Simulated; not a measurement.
Cell and atoms are relaxed with the symmetry kept. Start:

```
Cu Ni
1.0
     1.23899    0.71533    4.07152
    -1.23899    0.71533    4.07152
     0.00000   -1.43066    4.07152
Cu Ni
1 1
Direct
  0.00000 0.00000 0.00000
  0.50000 0.50000 0.50000
```

All numbers below come from an electronic-structure code, DFT r2SCAN, scalar-relativistic, plane waves, PAW.

Cutoff 500 eV; k points 21×21×21 on the computed 2-atom cell (Γ-centred); Gaussian smearing, width 0.10 eV; collinear spin from starting moments -0.01 0.1 μB.

Question: What does it relax to?

Answer: The volume rises by 0.05 Å³/atom to 10.88 Å³/atom, and the energy falls by 0.2 meV/atom. The cell ends with a moment of 0.40 μB (only this magnetic start was tried). Final structure:
```
Cu Ni
1.0
     1.24074    0.71634    4.08026
    -1.24074    0.71634    4.08026
     0.00000   -1.43268    4.08026
Cu Ni
1 1
Cartesian
  0.0000 0.0000 0.0000
  0.0000 0.0000 6.1204
```

Course of the relaxation (steps run on the plane waves of an earlier cell, and the basis is chosen afresh near the end, so energy and pressure can step there; trial steps that raised the energy were taken back; energies are free energies):

```tsv
step	E − E_final (meV/atom)	P (GPa)	V (Å³/atom)
1	0.2	0.96	10.83
2	0.1	0.50	10.85
3	0.0	0.00	10.88
4	0.0	0.01	10.88
```

The state reached may not be the lowest one.

Cost: the r2SCAN cell relaxation behind this (2 atoms in its input) needed 16 min (wall time) on one thread (processor not recorded). The program was a development build.
